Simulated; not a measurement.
**Li interstitial in BP**

These are results of an electronic-structure code, DFT PBE, scalar-relativistic, plane waves, PAW, not measurements. (420 eV cutoff, 2×2×2 k-mesh, shifted by half a step, Gaussian smearing of 0.01 eV, collinear spin in charge 0 alone)

Host crystal, relaxed:

```xyz
4
Lattice="3.1997 0.0000 0.0000 -1.5999 2.7711 0.0000 0.0000 0.0000 5.3056" Properties=species:S:1:pos:R:3 pbc="T T T"
B     1.5999    0.9237    2.6548
B     0.0000    1.8474    0.0020
P     1.5999    0.9237    4.6404
P     0.0000    1.8474    1.9876
```

Supercell of 36 atoms, rows in host cell vectors: 1 -1 1; 1 2 1; -2 -1 1. Atoms relax at the host's cell from a start displaced at random by 0.06 Å near the defect, so other minima may exist. The cell is small, so energies carry finite-size errors of tenths of an eV. The host's Kohn–Sham gap is 1.08 eV. Atoms are taken from and returned to the elements' standard states. Charged cells are corrected for image charges with the computed static dielectric tensor (mean 9.2) and aligned with the host's potential at far atoms (alignment terms reach 0.13 eV). No band-filling term is added, and the Fermi level counts from the host's valence band top.

Defect: Li interstitial set at (0.000, 0.000, 0.167) of the host cell. Before relaxation its nearest neighbours are 3 B at 2.05 Å, 3 P at 2.15 Å, 3 P at 2.41 Å.

```tsv
charge	E_f at the valence band top (eV)	over the neutral state (eV)	moment (μB)	largest move (Å)	atoms near the site
+1	0.97	-1.14	0.00	0.07	3 B at 2.07 Å, 3 P at 2.25 Å, 3 P at 2.40 Å
0	2.12	0.00	0.50	0.07	3 B at 2.07 Å, 3 P at 2.25 Å, 3 P at 2.40 Å
```

Among the charges computed the stable one is +1 at the valence band top and stays so across the gap. In charge 0 the extra carrier would gain by moving to a band edge of the host, so it isn't bound in the gap. In charge 0 the cell has partly filled bands: a level of the defect may be part filled, the carrier may sit in the host's bands, or levels may cross between the k points, so transitions that involve it are doubtful. Other sites of the defect weren't tried. Fractional moments come from partly filled bands of the small cell.

Time and hardware: 6 of the runs behind this needed 0.82 to 89 s of wall time each (median 4.6 s), on 1 to 8 threads of Arm Neoverse V1 (where recorded). Of these: PBE single point (36 atoms), 3.5 s on 4 threads; PBE relaxation (2 runs, 37 atoms), 48 to 89 s each on 4 threads. Launch command of the longest: `dft run input.yaml --threads 4 --pin off --max-ram 10240MiB --backend cpu --events-out ev --progress --plain --runs-dir out`. This isn't a like-for-like benchmark. Some machines were shared, so the times are rough. The program was a development build.
